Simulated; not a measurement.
A run of the program is set up as follows.

The input input.yaml:

```yaml
crystal:
  lattice: { a: 4.01245, b: 4.01245, c: 4.01245, alpha: 90.0, beta: 90.0, gamma: 90.0 }
  atoms:
    - { symbol: Sc, position: [0.0, 0.0, 0.0] }
    - { symbol: F, position: [0.0, 0.0, 0.5] }
    - { symbol: F, position: [0.0, 0.5, 0.0] }
    - { symbol: F, position: [0.5, 0.0, 0.0] }
kpoints:
  mp_grid: { grid: [5, 5, 5] }
scf:
  occupations: { method: fermi_dirac, width: 0.15 }
hamiltonian:
  xc: revpbe
  pseudopotentials: { kind: all_electron, lapw: { basis_error: 0.0005 } }
  hubbard:
    sites: [{ species: Sc, l: d, u_eff: 8 }]
    double_counting: amf
    projectors: ortho-atomic
output:
  forces: true
  stress: true
elastic:
  mode: relaxed_ion
  stencil: two_point
```

Potentials or basis: all-electron LAPW, scalar-relativistic.

The run is started by

```sh
$ dft run input.yaml --threads 2 --pin off --max-ram 6144MiB --backend cpu --events-out ev --progress --plain --runs-dir out
```

Q: Predict the elastic constants C11, C12, C44.

A: 270, 27, 16 GPa.

Q: What does it give for the Voigt bulk modulus?

A: 108 GPa.

Q: What does it give for the band gap on the k mesh?

A: 6.76 eV, indirect (least direct gap 7.23 eV).

Q: Predict the pressure.

A: 5.8 GPa.

Elastic tensor in Voigt notation (GPa, in the Cartesian axes of the cell as first typed):
```
270  27  27   0   0   0
 27 270  27   0   0   0
 27  27 270   0   0   0
  0   0   0  16   0   0
  0   0   0   0  16   0
  0   0   0   0   0  16
```

Caveat: the cell is more than 3 GPa from zero pressure, which shifts response properties; an odd mesh through Γ misses points on the zone boundary, where band edges often lie.

Cost: the revPBE+U elastic-constant run behind this (4 atoms in its input) took 27 s (wall time) on 2 threads of Intel Xeon 6975P-C (Granite Rapids), with a peak memory of 0.58 GiB. The host was shared, so the time is rough. The program was a development build.
